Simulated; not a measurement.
A plane-wave DFT run (scalar-relativistic PAW potentials unless the input names others): input and command.

```yaml
crystal:
  lattice:
    - [4.127671, 0.0, 0.0]
    - [0.0, 4.127671, 0.0]
    - [0.0, 0.0, 4.127671]
  atoms:
    - { symbol: Sn, position: [0.5, 0.5, 0.5] }
    - { symbol: Pb, position: [0.0, 0.0, 0.0] }
    - { symbol: O, position: [0.5, 0.5, 0.0] }
    - { symbol: O, position: [0.5, 0.0, 0.5] }
    - { symbol: O, position: [0.0, 0.5, 0.5] }
  symmetry: { detect: false }
basis:
  ecutwfc: 420
kpoints:
  mp_grid: { grid: [8, 8, 8] }
hamiltonian:
  xc: pbesol
scf:
  occupations: { method: gaussian, width: 0.05 }
output:
  forces: true
  eigenvalues: true
  stress: true
```

```bash
dft run input.yaml --threads 1 --pin off --max-ram 1228MiB --backend cpu --events-out ev --progress --plain --runs-dir out
```

Abridged log:
```
Pseudopotentials: kind: paw
Pseudopotential: Sn, paw, valence charge 14, recommended cutoff 420 eV (normal)
Pseudopotential: Pb, paw, valence charge 14, recommended cutoff 420 eV (normal)
Pseudopotential: O, paw, valence charge 6, recommended cutoff 420 eV (normal)
Functional definition: PBEsol
Crystal: 5 atoms, lattice volume = 70.326 Å³
Basis set: ecut = 420 eV, 1357 PW (Γ), exchange–correlation on 60×60×60 points (8 copies of the dense FFT grid, shifted against one another)
Bands: 28, of which v1, the nominal top of the filled ones, is band 23 counted from 1 (22 counted from 0)
Symmetry: 1 space group operations
k-points: 260 of 512 (time reversal used)
Initial density: superposition of atomic densities (neutral atoms: chi_scale 0, normalization atom), corrected by the library's trained network
Initial wavefunctions: pseudopotential atomic-orbital guess
Functional: x = pbesol(κ = 0.804, μ = 0.12345679), c = pbesol(β = 0.046)
SCF iter   1: F=—  HF=-19386.607235 eV  |F-HF|=—  |Δ(HF+E_count)|=         —  Δρ=1.54e-2  dr2=1.45e-1  ethr=1.77e-3  ⟨swp⟩=7.1  Hψ=34951  notcnv=0
SCF iter   2: F=—  HF=-19386.575108 eV  |F-HF|=—  |Δ(HF+E_count)|=   3.21e-2  Δρ=4.82e-3  dr2=1.80e-2  ethr=3.14e-4  ⟨swp⟩=2.2  Hψ=11086  notcnv=0  defer=246
SCF iter   3: F=—  HF=-19386.571225 eV  |F-HF|=—  |Δ(HF+E_count)|=   3.88e-3  Δρ=9.80e-4  dr2=5.89e-4  ethr=3.90e-5  ⟨swp⟩=2.0  Hψ=10390  notcnv=0
automatic band count: iteration 3 solves 27 bands in place of 28: the levels show a gap, and the empty bands left out lie too high to hold charge; the band table lists the bands solved (type scf.n_extra_bands for more)
SCF iter   4: F=—  HF=-19386.571075 eV  |F-HF|=—  |Δ(HF+E_count)|=   1.50e-4  Δρ=1.90e-4  dr2=1.49e-5  ethr=1.28e-6  ⟨swp⟩=2.1  Hψ=9631  notcnv=0
SCF iter   5: F=—  HF=-19386.571001 eV  |F-HF|=—  |Δ(HF+E_count)|=   7.34e-5  Δρ=6.24e-5  dr2=2.61e-6  ethr=3.24e-8  ⟨swp⟩=2.0  Hψ=13000  notcnv=0
SCF iter   6: F=—  HF=-19386.571000 eV  |F-HF|=—  |Δ(HF+E_count)|=   1.04e-6  Δρ=1.64e-5  dr2=1.67e-7  ethr=5.67e-9  ⟨swp⟩=2.0  Hψ=12560  notcnv=0
SCF iter   7: F=-19386.571000 eV  HF=-19386.571000 eV  |F-HF|=2.18e-11  |Δ(HF+E_count)|=   7.37e-8  Δρ=1.80e-6  dr2=1.45e-9  ethr=2.17e-10  ⟨swp⟩=6.8  Hψ=31851  notcnv=0
SCF 1 converged in 7 iterations: F = -19386.571000 eV  dr2 = 1.45e-9
SCF converged after 7 iterations
Free energy (F): -19386.571000 eV
Harris-Foulkes:  -19386.571000 eV  (|F-HF|=2.18e-11)
Internal energy: -19386.571000 eV  (E = F + TS)
E sigma→0 (E₀):  -19386.571000 eV
Fermi energy:    9.886573 eV
--- Forces (eV/Å), atoms counted from 1 ---
  atom   1  Sn     0.00000006     0.00000000     0.00000001
  atom   2  Pb    -0.00000001    -0.00000002    -0.00000003
  atom   3  O      0.00000000     0.00000000     0.00000001
  atom   4  O      0.00000001     0.00000001     0.00000000
  atom   5  O     -0.00000002    -0.00000001     0.00000000
--- Stress (GPa, compression-positive) ---
       -5.991208       0.000000       0.000000
        0.000000      -5.991210       0.000000
        0.000000       0.000000      -5.991201
  P = ⅓ Tr σ = -5.9912 GPa (-59.912 kbar)
```

Apart from outputs and empty bands, the input differs from a reference run on usual settings in crystal.symmetry: not typed → {"detect": false}. The reference, at the same geometry (not necessarily relaxed), gave pressure -5.99 GPa, largest force 0.000 eV/Å, gap on the mesh 0.90 eV. This run converged in 7 SCF iterations (reference: 7) with an energy at zero smearing within 0.01 meV/atom of the reference's, pressure -5.99 GPa, largest force 0.000 eV/Å, gap on the mesh 0.90 eV.

Timing: of two timed runs behind this (inputs of 5 atoms), the shorter took 3.7 s of wall time and the longer 37 s, on one thread (processor not recorded). Of these: PBEsol single point, 3.7 s. The program was a development build.
